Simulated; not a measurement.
# BaGeP2O8: reading a single point

```xyz
12
Lattice="4.0271 2.5656 0.0000 4.0271 -2.5656 0.0000 0.6735 0.0000 -7.7698" Properties=species:S:1:pos:R:3 pbc="T T T"
Ge    0.0000    0.0000    0.0000
Ba    0.3367    0.0000   -3.8849
P     3.5191    0.0000   -6.2543
P     5.2086    0.0000   -1.5155
O     2.5054    0.0000   -7.4023
O     6.2223    0.0000   -0.3675
O     2.9729    0.0000   -4.7955
O     5.7548    0.0000   -2.9743
O     4.4151    1.2813   -6.4179
O     4.3126    1.2813   -1.3519
O     4.3126   -1.2813   -1.3519
O     4.4151   -1.2813   -6.4179
```

The numbers come from plane-wave PAW DFT: r2SCAN, no spin polarisation, 500 eV, 6×6×3 Γ-centred k points, fermi-dirac occupations (width 0.1 eV). Nothing was relaxed.

**Question.** Is it stable against the elements?

**Answer.** -2.55 eV an atom against the elements' usual phases (free molecules for gases, crystals otherwise, with no correction for O₂ or N₂), so it is bound against them; other compounds may still compete. Relaxing would lower it.

**Question.** Which orbitals make up the band edges?

**Answer.** Within 0.7 eV of the edges, the states project mainly on O p (98 %) below the gap and on Ge s (40 %), O p (20 %) and O s (16 %) above it.

**Question.** Is there a gap, and of what kind?

**Answer.** The gap is 4.98 eV, indirect (the least direct gap found is 5.11 eV).

**Question.** Where is the largest force?

**Answer.** The largest is on O7 (and as large on other atoms): 1.95 eV/Å, components (0.70, 0.00, -1.82). It makes 0° with the line to a nearest neighbour, P3 at 1.56 Å, pointing towards it.

Origin: a database entry at a rescaled volume. Caveats: atoms or cell far from equilibrium.

The run behind this (12 atoms in its input) took 73 s (wall time) on one thread (processor not recorded). The program was a development build.
